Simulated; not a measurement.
RbCl (started from an entry of an open crystallographic database), relaxed with r2SCAN, was run under altered settings. All numbers are computed, without spin polarisation but where a row says otherwise.

```yaml
crystal:
  lattice:
    - [0.00000, 3.30573, 3.30573]
    - [3.30573, 0.00000, 3.30573]
    - [3.30573, 3.30573, 0.00000]
  atoms:
    - { symbol: Rb, position: [0.00000, 0.00000, 0.00000] }
    - { symbol: Cl, position: [0.50000, 0.50000, 0.50000] }
```

The base run's other keys:
```yaml
kpoints:
  mp_grid: { grid: [4, 4, 4] }
hamiltonian:
  xc: hse06
scf:
  occupations: { method: fixed }
  n_extra_bands: 4
```

It takes 9 iterations with 1411 plane waves at 420 eV and 8 k points, and leaves a mean stress of +0.35 GPa. The gap over this mesh is 6.250 eV.

Outcomes, with energy and stress as changes against the base:

| setting | outcome | ΔF (meV/atom) | Δ mean stress (GPa) | gap on the mesh (eV) | iterations |
| --- | --- | --- | --- | --- | --- |
| PBE hybrid, exx coeff 0.75, unscreened | converged | – | -0.6 | 11.197 | 15 |
| PBE hybrid, exx coeff 1.0, omega 0.5 1/Å | converged | – | -0.8 | 7.732 | 14 |
| hamiltonian.xc: hf | converged | – | +1.7 | 13.075 | 16 |
| PBE hybrid, exx coeff 0.1, unscreened | converged | – | +0.1 | 5.764 | 9 |
| magnetization.initial_magnetization: 6.0 | refused | – | – | – | – |
| basis.ecutwfc: 0 | refused | – | – | – | – |

A dash marks a value that wasn't obtained or can't be compared. Stress is positive in compression.

- PBE hybrid, exx coeff 0.75, unscreened. That is 75 % exact exchange, at all ranges, against HSE06's 25 % screened at 0.208 1/Å. The mean stress moves by -0.6 GPa and the gap on the mesh by +4.947 eV (to 11.197). Totals of different functionals aren't comparable.
- PBE hybrid, exx coeff 1.0, omega 0.5 1/Å. That is 100 % exact exchange, screened with ω = 0.5 1/Å, against HSE06's 25 % screened at 0.208 1/Å. The mean stress moves by -0.8 GPa and the gap on the mesh by +1.482 eV (to 7.732). Totals of different functionals aren't comparable.
- hamiltonian.xc: hf. The mean stress moves by +1.7 GPa and the gap on the mesh by +6.825 eV (to 13.075). It's another functional on the same cell, so totals aren't comparable.
- PBE hybrid, exx coeff 0.1, unscreened. That is 10 % exact exchange, at all ranges, against HSE06's 25 % screened at 0.208 1/Å. The mean stress moves by +0.1 GPa and the gap on the mesh by -0.486 eV (to 5.764). Totals of different functionals aren't comparable.
- magnetization.initial_magnetization: 6.0. It is rejected at once. Error: inconsistent input (scf.occupations.method, magnetization): a σ = 0 step fill (method: fixed, or a smearing width below the step floor) with no hard lock on the total moment puts the same N_el/2 bands in each spin channel, which gives a total moment of zero, but the starting moments sum to +6.0000 μB […]
- basis.ecutwfc: 0. It is rejected at once. Error: invalid value for `basis.ecutwfc`: must be finite and > 0; got 0 eV

The stress of a hybrid is loosely converged in these runs.

The meshes of the hybrids are coarse, so their gaps aren't converged to the digits shown.
